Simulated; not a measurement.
A run of the program is set up as follows.

File input.yaml:

```yaml
crystal:
  lattice:
    - [2.83, 0.0, 0.0]
    - [0.0, 2.83, 0.0]
    - [0.0, 0.0, 3.66]
  atoms:
    - { symbol: Pt, position: [0.51022, 0.507195, 0.502775] }
    - { symbol: Mn, position: [0.003123, 0.004253, -0.009065], spin: 4.0 }
hamiltonian:
  xc: pbesol
  pseudopotentials: { kind: paw }
magnetization:
  spin_polarized: true
kpoints:
  mp_grid: { grid: [9, 9, 7] }
scf:
  occupations: { method: fermi_dirac, width: 0.05 }
output:
  forces: true
  stress: true
  eigenvalues: true
  write_density: true
  write_potential: true
  elf: true
  volumetric_format: npy
```

Potentials or basis: built-in PAW.

Run with:

```bash
$ dft run input.yaml --threads 2 --pin off --max-ram 5632MiB --backend cpu --events-out ev --progress --plain --runs-dir out
```

(1) Predict the site moments.

(2) Predict the net moment.

Results:

(1) Pt +0.36; Mn +3.68 μB.

(2) 4.14 μB per cell.
